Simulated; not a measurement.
**BN: a jump of Cu**

Method: DFT PBE+D3(BJ), scalar-relativistic, plane waves, PAW. (420 eV cutoff, 2×2×2 k-mesh, shifted by half a step, Gaussian smearing of 0.02 eV, collinear spin)

Host crystal, relaxed:

```yaml
crystal:
  lattice:
    - [1.25306, 0.72345, 3.29488]
    - [-1.25306, 0.72345, 3.29488]
    - [0.00000, -1.44691, 3.29488]
  atoms:
    - { symbol: B, position: [0.99970, 0.99970, 0.99970] }
    - { symbol: N, position: [0.33274, 0.33274, 0.33274] }
```

In a supercell of 32 host sites, interstitial Cu hops to an equivalent place, moving 0.95 Å between the relaxed ends. Climbing-image nudged elastic band at fixed cell with images 0 (start) to 6 (end), the path measured over all atoms, converged to 0.05 eV/Å; the order of the saddle wasn't checked, and the small cell leaves errors of about a tenth of an eV.

Supercell rows in host cell vectors: -1 3 -1; -1 -1 3; 3 -1 -1. Cu was set at (0.438, 0.500, 0.625) of the host cell.

At the relaxed start Cu has 1 B at 2.03 Å, 1 N at 2.03 Å, 2 B at 2.21 Å, 1 N at 2.38 Å, 1 N at 2.39 Å, 1 B at 2.61 Å, 1 B at 2.62 Å.

Question: How high is the barrier, and where does the atom pass?

Answer: 0.12 eV at image 3, where Cu has 1 N at 2.08 Å, 1 B at 2.13 Å, 2 B at 2.25 Å, 2 N at 2.36 Å, 1 N at 2.39 Å, 1 B at 2.47 Å, 2 B at 2.49 Å.

Cost: 1 run of about 28 core-minutes, on Arm Neoverse V1 (shared hosts).